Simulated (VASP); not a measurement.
# B18AsN17 (a cell with a defect) in VASP: further runs, part 2 of 2

VASP 6.6.1. The steps go on from the part before.

## Step 3: Electric field gradients, r2SCAN

Input file POSCAR:

```
B18AsN17
1.0
    7.4947200001      0.0000000000      0.0000000000
   -3.7473600000      6.4906179143      0.0000000000
    0.0000000000      0.0000000000      6.6357000000
B As N
18 1 17
Direct
    0.1111111111      0.2222222222      0.2500000000
    0.1112517447      0.5554360552      0.2500000000
    0.1112517447      0.8891490228      0.2500000000
    0.4441843105      0.2220815886      0.2500000000
    0.4441843105      0.5554360552      0.2500000000
    0.4444444444      0.8888888889      0.2500000000
    0.7778972781      0.2220815886      0.2500000000
    0.7777777778      0.5555555556      0.2500000000
    0.7778972781      0.8891490228      0.2500000000
    0.2439331787      0.0894001547      0.7500000000
    0.2439331787      0.4878663573      0.7500000000
    0.2230496454      0.7781914894      0.7500000000
    0.5551418440      0.1102836880      0.7500000000
    0.5578878891      0.4456106112      0.7500000000
    0.5551418440      0.7781914894      0.7500000000
    0.8454669760      0.0894001547      0.7500000000
    0.8877227221      0.4456106112      0.7500000000
    0.8877227221      0.7754454443      0.7500000000
    0.1111111111      0.2222222222      0.7500000000
    0.1094783460      0.5651490899      0.7500000000
    0.1094783460      0.8776625895      0.7500000000
    0.4556707438      0.2238549873      0.7500000000
    0.4556707438      0.5651490899      0.7500000000
    0.4444444444      0.8888888889      0.7500000000
    0.7681842435      0.2238549873      0.7500000000
    0.7777777778      0.5555555556      0.7500000000
    0.7681842435      0.8776625895      0.7500000000
    0.2223944204      0.1109389129      0.2500000000
    0.2223944204      0.4447888408      0.2500000000
    0.2222423954      0.7777878644      0.2500000000
    0.5555454690      0.1110909379      0.2500000000
    0.5555528200      0.4444430767      0.2500000000
    0.5555454690      0.7777878644      0.2500000000
    0.8885444925      0.1109389129      0.2500000000
    0.8888902567      0.4444430767      0.2500000000
    0.8888902567      0.7777805133      0.2500000000
```

Input file INCAR.step1:

```
SYSTEM = B18AsN17
PREC = Accurate ; ENCUT = 520
ISMEAR = -1 ; SIGMA = 0.01
LREAL = Auto ; LASPH = .TRUE.
NELM = 100 ; NBANDS = 96
GGA = PE ; ALGO = Normal
EDIFF = 1E-4 ; LWAVE = .TRUE.
LCHARG = .FALSE.
```

Input file INCAR.step2:

```
SYSTEM = B18AsN17
PREC = Accurate ; ENCUT = 520
EDIFF = 1E-8 ; ISMEAR = -1
SIGMA = 0.01 ; LREAL = Auto
LASPH = .TRUE. ; NELM = 100
ALGO = Normal ; ISIF = 2
LWAVE = .FALSE. ; LCHARG = .FALSE.
METAGGA = R2SCAN ; LMIXTAU = .TRUE.
LEFG = .TRUE. ; NBANDS = 96
ISTART = 1
```

Input file KPOINTS:

```
regular mesh
0
G
  3 3 3
  0 0 0
```

Potentials or basis: VASP PAW PBE potentials, release 64 (B, As, N).

Started as:

```bash
$ cat potpaw_PBE.64/B/POTCAR potpaw_PBE.64/As/POTCAR potpaw_PBE.64/N/POTCAR > POTCAR
$ cp INCAR.step1 INCAR
$ mpirun -np 1 vasp_std > vasp.out
$ cp INCAR.step2 INCAR
$ mpirun -np 1 vasp_std > vasp.out
```

OUTCAR:

```text
SYSTEM = B18AsN17
   PREC = Accurate
   ENCUT = 520
   EDIFF = 1E-8
   ISMEAR = -1
   LREAL = Auto
   LASPH = .TRUE.
   NELM = 100
   ISIF = 2
   METAGGA = R2SCAN
   ISTART = 1

 ion  position               nearest neighbor table
   1  0.111  0.222  0.250-  29 1.44  28 1.44  34 1.44
   2  0.111  0.555  0.250-  29 1.44  30 1.44  35 1.44
   3  0.111  0.889  0.250-  28 1.44  30 1.44  36 1.44
   4  0.444  0.222  0.250-  28 1.44  31 1.44  32 1.44
   5  0.444  0.555  0.250-  29 1.44  33 1.44  32 1.44
   6  0.444  0.889  0.250-  31 1.44  30 1.44  33 1.44
[... 28 lines left out ...]
  35  0.889  0.444  0.250-   8 1.44   2 1.44   7 1.44
  36  0.889  0.778  0.250-   8 1.44   3 1.44   9 1.44

  LATTYP: Found a hexagonal cell.
 ALAT       =     7.4947200001
[... 869 lines left out ...]
  36      -0.900    -0.798     1.698    -0.000     0.000    -0.000
---------------------------------------------------------------------

 Electric field gradients after diagonalization (V/A^2)
 (convention: |V_zz| > |V_xx| > |V_yy|)
----------------------------------------------------------------------
 ion       V_xx      V_yy      V_zz     asymmetry (V_yy - V_xx)/ V_zz
----------------------------------------------------------------------
   1     -19.159   -19.158    38.317       0.000
   2     -19.260   -18.443    37.703       0.022
   3     -19.260   -18.443    37.703       0.022
   4     -19.260   -18.443    37.703       0.022
   5     -19.260   -18.443    37.703       0.022
   6     -18.804   -18.804    37.608       0.000
[... 28 lines left out ...]
  35      -0.901    -0.797     1.698       0.061
  36      -0.900    -0.798     1.698       0.060
----------------------------------------------------------------------

           NMR quadrupolar parameters

 Cq : quadrupolar parameter    Cq=e*Q*V_zz/h
 eta: asymmetry parameters     (V_yy - V_xx)/ V_zz
 Q  : nuclear electric quadrupole moment in mb (millibarn)
----------------------------------------------------------------------
 ion       Cq(MHz)       eta       Q (mb)
----------------------------------------------------------------------
   1       0.093       0.000       1.000
   2       0.091       0.022       1.000
   3       0.091       0.022       1.000
   4       0.091       0.022       1.000
   5       0.091       0.022       1.000
   6       0.091       0.000       1.000
[... 28 lines left out ...]
  35       0.004       0.061       1.000
  36       0.004       0.060       1.000
----------------------------------------------------------------------
```

Wall time 17 min (1 thread of AMD EPYC 9R14 (Zen 4), shared host); peak memory 0.47 GiB.

What came out:

* Free energy: -342.7318 eV
* Pressure: 17.7 GPa
* Largest force: 0.149 eV/Å
* Band gap on the k mesh: 3.26 eV, direct

Forces in eV/Å, atoms in the order of the input:
```
B    0.000  0.000  0.000
B    0.017 -0.011  0.000
B   -0.001  0.021  0.000
B   -0.018 -0.009  0.000
B   -0.017 -0.011  0.000
B    0.000  0.000  0.000
B    0.018 -0.009  0.000
B    0.000  0.000  0.000
B    0.001  0.021  0.000
B    0.049 -0.029  0.000
B    0.000  0.057  0.000
B   -0.096 -0.056  0.000
B    0.000  0.111  0.000
B    0.026  0.015  0.000
B    0.096 -0.056  0.000
B   -0.049 -0.029  0.000
B   -0.026  0.015  0.000
B    0.000 -0.030  0.000
As   0.000  0.000  0.000
N    0.114  0.095  0.000
N    0.140  0.051  0.000
N    0.026 -0.146  0.000
N   -0.114  0.095  0.000
N    0.000  0.000  0.000
N   -0.026 -0.146  0.000
N    0.000  0.000  0.000
N   -0.140  0.051  0.000
N    0.014 -0.008  0.000
N    0.000  0.016  0.000
N    0.004  0.002  0.000
N    0.000 -0.005  0.000
N    0.005  0.003  0.000
N   -0.004  0.002  0.000
N   -0.014 -0.008  0.000
N   -0.005  0.003  0.000
N    0.000 -0.006  0.000
```

Stress tensor (GPa, compression positive):
```
25.73  0.00  0.00
 0.00 25.73  0.00
 0.00  0.00  1.62
```

Electric field gradients, principal values (V/Å²):
| atom | Vxx | Vyy | Vzz |
| --- | --- | --- | --- |
| 1 B | -19.158 | -19.159 | 38.317 |
| 2 B | -18.443 | -19.260 | 37.703 |
| 3 B | -18.443 | -19.260 | 37.703 |
| 4 B | -18.443 | -19.260 | 37.703 |
| 5 B | -18.443 | -19.260 | 37.703 |
| 6 B | -18.804 | -18.804 | 37.608 |
| 7 B | -18.444 | -19.259 | 37.703 |
| 8 B | -18.880 | -18.880 | 37.761 |
| 9 B | -18.443 | -19.260 | 37.703 |
| 10 B | -16.104 | -22.967 | 39.071 |
| 11 B | -16.104 | -22.968 | 39.072 |
| 12 B | -19.456 | -19.855 | 39.311 |
| 13 B | -19.456 | -19.856 | 39.311 |
| 14 B | -17.739 | -19.181 | 36.920 |
| 15 B | -19.456 | -19.855 | 39.311 |
| 16 B | -16.103 | -22.968 | 39.071 |
| 17 B | -17.739 | -19.181 | 36.919 |
| 18 B | -17.739 | -19.180 | 36.919 |
| 19 As | -106.281 | -106.281 | 212.562 |
| 20 N | 12.162 | 14.746 | -26.908 |
| 21 N | 12.162 | 14.746 | -26.908 |
| 22 N | 12.163 | 14.745 | -26.908 |
| 23 N | 12.162 | 14.748 | -26.910 |
| 24 N | 2.407 | 2.409 | -4.816 |
| 25 N | 12.163 | 14.744 | -26.908 |
| 26 N | -4.599 | -4.603 | 9.202 |
| 27 N | 12.162 | 14.748 | -26.910 |
| 28 N | 0.085 | 0.192 | -0.277 |
| 29 N | 0.086 | 0.193 | -0.279 |
| 30 N | -0.902 | -1.152 | 2.054 |
| 31 N | -0.900 | -1.152 | 2.052 |
| 32 N | -0.798 | -0.900 | 1.698 |
| 33 N | -0.899 | -1.155 | 2.053 |
| 34 N | 0.084 | 0.193 | -0.277 |
| 35 N | -0.797 | -0.901 | 1.698 |
| 36 N | -0.798 | -0.900 | 1.698 |

Caveat: so large a pressure means that the cell lies far from this level's equilibrium, or that cutoff or potentials fall short; the potentials were made for another functional, which shifts forces and pressure. r2SCAN opens gaps a little over a GGA but as a rule still falls short of measured ones.

## Step 4: Electric field gradients, PBE

Input file INCAR:

```
  PREC = Accurate
  ENCUT = 520
  EDIFF = 1E-8
  ISMEAR = -1
  SIGMA = 0.025
  LREAL = Auto
  LASPH = T
  NELM = 100
  ALGO = Fast
  ISIF = 2
  LWAVE = F
  LCHARG = F
  GGA = PE
  LEFG = T
  NBANDS = 96
```

Input file KPOINTS:

```
Automatic mesh
0
Gamma
  4 4 4
```

Input file POSCAR:

```
B18AsN17
1.0
    7.4947200000      0.0000000000      0.0000000000
   -3.7473600000      6.4906179144      0.0000000000
    0.0000000000      0.0000000000      6.6357000000
B As N
18 1 17
Direct
    0.1111111111      0.2222222222      0.2500000000
    0.1111111111      0.5555555556      0.2500000000
    0.1111111111      0.8888888889      0.2500000000
    0.4444444444      0.2222222222      0.2500000000
    0.4444444444      0.5555555556      0.2500000000
    0.4444444444      0.8888888889      0.2500000000
    0.7777777778      0.2222222222      0.2500000000
    0.7777777778      0.5555555556      0.2500000000
    0.7777777778      0.8888888889      0.2500000000
    0.2222222222      0.1111111111      0.7500000000
    0.2222222222      0.4444444444      0.7500000000
    0.2222222222      0.7777777778      0.7500000000
    0.5555555556      0.1111111111      0.7500000000
    0.5555555556      0.4444444444      0.7500000000
    0.5555555556      0.7777777778      0.7500000000
    0.8888888889      0.1111111111      0.7500000000
    0.8888888889      0.4444444444      0.7500000000
    0.8888888889      0.7777777778      0.7500000000
    0.1111111111      0.2222222222      0.7500000000
    0.1111111111      0.5555555556      0.7500000000
    0.1111111111      0.8888888889      0.7500000000
    0.4444444444      0.2222222222      0.7500000000
    0.4444444444      0.5555555556      0.7500000000
    0.4444444444      0.8888888889      0.7500000000
    0.7777777778      0.2222222222      0.7500000000
    0.7777777778      0.5555555556      0.7500000000
    0.7777777778      0.8888888889      0.7500000000
    0.2222222222      0.1111111111      0.2500000000
    0.2222222222      0.4444444444      0.2500000000
    0.2222222222      0.7777777778      0.2500000000
    0.5555555556      0.1111111111      0.2500000000
    0.5555555556      0.4444444444      0.2500000000
    0.5555555556      0.7777777778      0.2500000000
    0.8888888889      0.1111111111      0.2500000000
    0.8888888889      0.4444444444      0.2500000000
    0.8888888889      0.7777777778      0.2500000000
```

Potentials or basis: VASP PAW PBE potentials, release 64 (B, As, N).

Started as:

```bash
$ cat potpaw_PBE.64/B/POTCAR potpaw_PBE.64/As/POTCAR potpaw_PBE.64/N/POTCAR > POTCAR
$ mpirun -np 1 vasp_std > vasp.out
```

OUTCAR:

```text
PREC = Accurate
   ENCUT = 520
   EDIFF = 1E-8
   ISMEAR = -1
   LREAL = Auto
   LASPH = T
   NELM = 100
   ISIF = 2
   GGA = PE

 ion  position               nearest neighbor table
   1  0.111  0.222  0.250-  28 1.44  34 1.44  29 1.44
   2  0.111  0.556  0.250-  35 1.44  30 1.44  29 1.44
   3  0.111  0.889  0.250-  30 1.44  36 1.44  28 1.44
   4  0.444  0.222  0.250-  28 1.44  32 1.44  31 1.44
   5  0.444  0.556  0.250-  29 1.44  33 1.44  32 1.44
   6  0.444  0.889  0.250-  30 1.44  31 1.44  33 1.44
[... 28 lines left out ...]
  35  0.889  0.444  0.250-   2 1.44   7 1.44   8 1.44
  36  0.889  0.778  0.250-   3 1.44   9 1.44   8 1.44

  LATTYP: Found a hexagonal cell.
 ALAT       =     7.4947200000
 C/A-ratio  =     0.8853833099

  Lattice vectors:

 A1 = (   7.4947200000,   0.0000000000,   0.0000000000)
 A2 = (  -3.7473600000,   6.4906179144,   0.0000000000)
 A3 = (   0.0000000000,   0.0000000000,   6.6357000000)

Analysis of symmetry for initial positions (statically):
=====================================================================
 Subroutine PRICEL returns:
[... 1343 lines left out ...]
  ---------------------------------------------------
  free  energy   TOTEN  =      -291.9467418583 eV

  energy  without entropy=     -291.9467418583  energy(sigma->0) =     -291.94674186

 Electric field gradients (V/A^2)
---------------------------------------------------------------------
 ion       V_xx      V_yy      V_zz      V_xy      V_xz      V_yz
---------------------------------------------------------------------
   1     -17.542   -17.543    35.085    -0.000     0.000    -0.000
   2     -17.607   -17.650    35.257    -0.037    -0.000     0.000
   3     -17.672   -17.585    35.257     0.000    -0.000     0.000
   4     -17.607   -17.650    35.257     0.037     0.000    -0.000
   5     -17.607   -17.650    35.257     0.037     0.000     0.000
   6     -17.631   -17.631    35.262    -0.000     0.000     0.000
[... 28 lines left out ...]
  35      -1.096    -1.086     2.183     0.010     0.000     0.000
  36      -1.079    -1.104     2.183    -0.000     0.000     0.000
---------------------------------------------------------------------

 Electric field gradients after diagonalization (V/A^2)
 (convention: |V_zz| > |V_xx| > |V_yy|)
----------------------------------------------------------------------
 ion       V_xx      V_yy      V_zz     asymmetry (V_yy - V_xx)/ V_zz
----------------------------------------------------------------------
   1     -17.543   -17.542    35.085       0.000
   2     -17.672   -17.585    35.257       0.002
   3     -17.672   -17.585    35.257       0.002
   4     -17.672   -17.586    35.257       0.002
   5     -17.672   -17.585    35.257       0.002
   6     -17.631   -17.631    35.262       0.000
[... 28 lines left out ...]
  35      -1.102    -1.081     2.183       0.010
  36      -1.104    -1.079     2.183       0.011
----------------------------------------------------------------------

           NMR quadrupolar parameters

 Cq : quadrupolar parameter    Cq=e*Q*V_zz/h
 eta: asymmetry parameters     (V_yy - V_xx)/ V_zz
 Q  : nuclear electric quadrupole moment in mb (millibarn)
----------------------------------------------------------------------
 ion       Cq(MHz)       eta       Q (mb)
----------------------------------------------------------------------
   1       0.085       0.000       1.000
   2       0.085       0.002       1.000
   3       0.085       0.002       1.000
   4       0.085       0.002       1.000
   5       0.085       0.002       1.000
   6       0.085       0.000       1.000
[... 28 lines left out ...]
  35       0.005       0.010       1.000
  36       0.005       0.011       1.000
----------------------------------------------------------------------
```

Run time: 8.7 min. Hardware: 1 thread of AMD EPYC 9R14 (Zen 4), shared host; peak memory 0.5 GiB.

What came out:

| Property | Result |
| --- | --- |
| Free energy | -291.9467 eV |
| Pressure | 28.5 GPa |
| Largest force | 28.374 eV/Å |
| Band gap on the k mesh | 3.42 eV, indirect (least direct gap 3.68 eV) |

Forces on the atoms (eV/Å):
```
B     0.000   0.000   0.000
B    -0.018   0.016   0.000
B     0.005  -0.024   0.000
B     0.023   0.008   0.000
B     0.018   0.016   0.000
B     0.000   0.000   0.000
B    -0.023   0.008   0.000
B     0.000   0.000   0.000
B    -0.005  -0.024   0.000
B    24.573 -14.187   0.000
B     0.000  28.374   0.000
B    -0.086  -0.050   0.000
B     0.000   0.099   0.000
B     0.189   0.109   0.000
B     0.086  -0.050   0.000
B   -24.573 -14.187   0.000
B    -0.189   0.109   0.000
B     0.000  -0.218   0.000
As    0.000   0.000   0.000
N    -0.236   0.854   0.000
N     0.622  -0.631   0.000
N     0.857  -0.223   0.000
N     0.236   0.854   0.000
N     0.000   0.000   0.000
N    -0.857  -0.223   0.000
N     0.000   0.000   0.000
N    -0.622  -0.631   0.000
N     0.005  -0.003   0.000
N     0.000   0.005   0.000
N     0.000   0.000   0.000
N     0.000   0.000   0.000
N    -0.009  -0.005   0.000
N     0.000   0.000   0.000
N    -0.005  -0.003   0.000
N     0.009  -0.005   0.000
N     0.000   0.010   0.000
```

Stress tensor (GPa, compression positive):
```
41.06  0.00  0.00
 0.00 41.06  0.00
 0.00  0.00  3.47
```

Levels at points of the mesh, in eV from the valence-band top:
| k point | band 70 | band 71 | band 72 | band 73 | band 74 | band 75 |
| --- | --- | --- | --- | --- | --- | --- |
| (0.00, 0.00, 0.00) | -0.64 | -0.60 | -0.05 | 3.88 | 3.88 | 4.34 |
| (0.50, 0.00, 0.00) | -0.99 | -0.97 | -0.38 | 3.42 | 4.06 | 4.34 |
| (0.00, 0.00, 0.50) | -0.54 | -0.52 | 0.00 | 3.68 | 3.68 | 4.06 |
| (0.50, 0.00, 0.50) | -1.48 | -1.47 | -0.92 | 3.67 | 4.14 | 4.18 |

Electric field gradients, principal values (V/Å²):
```
 atom       Vxx       Vyy      Vzz
  1 B   -17.542   -17.543   35.085
  2 B   -17.585   -17.672   35.257
  3 B   -17.585   -17.672   35.257
  4 B   -17.586   -17.672   35.257
  5 B   -17.585   -17.672   35.257
  6 B   -17.631   -17.631   35.262
  7 B   -17.585   -17.672   35.257
  8 B   -17.628   -17.628   35.256
  9 B   -17.586   -17.672   35.257
 10 B    -9.820   -21.296   31.116
 11 B    -9.820   -21.296   31.116
 12 B   -17.688   -17.812   35.501
 13 B   -17.688   -17.812   35.500
 14 B   -17.215   -17.383   34.598
 15 B   -17.688   -17.812   35.500
 16 B    -9.820   -21.296   31.116
 17 B   -17.215   -17.383   34.598
 18 B   -17.215   -17.383   34.598
19 As  -286.979  -286.979  573.958
 20 N    -2.742    -4.196    6.938
 21 N    -2.741    -4.195    6.937
 22 N    -2.744    -4.195    6.939
 23 N    -2.741    -4.197    6.938
 24 N    -2.175    -2.177    4.352
 25 N    -2.745    -4.195    6.939
 26 N    -1.214    -1.218    2.432
 27 N    -2.741    -4.197    6.938
 28 N    -0.907    -1.228    2.134
 29 N    -0.909    -1.226    2.135
 30 N    -1.131    -1.250    2.381
 31 N    -1.132    -1.247    2.379
 32 N    -1.080    -1.104    2.184
 33 N    -1.134    -1.246    2.381
 34 N    -0.907    -1.227    2.133
 35 N    -1.081    -1.102    2.183
 36 N    -1.079    -1.104    2.183
```

Caveat: the pressure on the cell as given is tens of GPa.

## Step 5: Overview

| level | k mesh | smearing | gap on the mesh (eV) | pressure (GPa) | largest force (eV/Å) |
| --- | --- | --- | --- | --- | --- |
| PBE | 3 × 3 × 3 | fermi-dirac 0.01 eV | 3.38 | 28.5 | 28.37 |
| r2SCAN | 3 × 3 × 3 | fermi-dirac 0.01 eV | 3.26 | 17.7 | 0.15 |
| PBE | 4 × 4 × 4 | fermi-dirac 0.025 eV | 3.42 | 28.5 | 28.37 |

Alike in all rows: task electric field gradients; potentials or basis VASP PAW PBE potentials, release 64 (B, As, N); no spin polarisation; cell as given; cutoff (eV) 520.

On the cell as given the gap runs from 3.26 eV (r2SCAN) to 3.42 eV (PBE); the meshes differ, which moves gaps too. The pressure there spans 17.7 GPa (r2SCAN) to 28.5 GPa (PBE); a positive pressure means that this level wants a larger cell, a negative one a smaller.

Caveats: the pressure on the cell as given is tens of GPa (some runs); so large a pressure means that the cell lies far from this level's equilibrium, or that cutoff or potentials fall short (some runs); the potentials were made for another functional, which shifts forces and pressure (some runs).

Total energies depend on the potentials used, so only differences within one code and one set of settings carry meaning.
